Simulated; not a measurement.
SrC2:

```
Sr C
1.0
    -2.05715    2.05715    3.38300
     2.05715   -2.05715    3.38300
     2.05715    2.05715   -3.38300
Sr C
1 2
Cartesian
  0.0000 0.0000 0.0000
  0.0000 0.0000 3.9784
  0.0000 0.0000 2.7876
```

| Item | Value |
| --- | --- |
| Program | unnamed code |
| Task | relaxation of cell and atoms |
| Functional | PBEsol |
| Potentials or basis | all-electron LAPW, scalar-relativistic |
| Basis error allowed | 0.002 eV/atom |
| k mesh | 9 × 9 × 9 |
| Occupations | fermi-dirac, width 0.05 eV |
| Spin | no spin polarisation |

At the start: volume 19.09 Å³/atom.

Task: How do energy, volume and symmetry change on relaxing?

Result: Over 6 steps the energy falls by 75.5 meV/atom and the volume is 18.44 Å³/atom (-3.4 %); space group I4/mmm (No. 139, to 0.05 Å).

Step by step:
```csv
step,energy change (eV),largest force (eV/Å),volume (Å³)
1,0.0000,6.5938,57.27
2,-0.1647,0.4701,51.36
3,-0.2249,0.3012,54.97
4,-0.2264,0.0574,55.29
5,-0.2264,0.0014,55.33
6,-0.2264,0.0018,55.33
```

Final structure:
```
Sr C
1.0
    -2.02544    2.02544    3.37170
     2.02544   -2.02544    3.37170
     2.02544    2.02544   -3.37170
Sr C
1 2
Cartesian
  0.0000 0.0000 0.0000
  0.0000 0.0000 4.0016
  0.0000 0.0000 2.7418
```

Time and hardware: the PBEsol cell relaxation behind this (3 atoms in its input) took 2.4 min on 2 threads of Arm Neoverse V2, with a peak memory of 1 GiB. Command: `dft run input.yaml --threads 2 --pin off --max-ram 8192MiB --backend cpu --events-out ev --progress --plain --runs-dir out`. The host was shared, and the program was a development build.
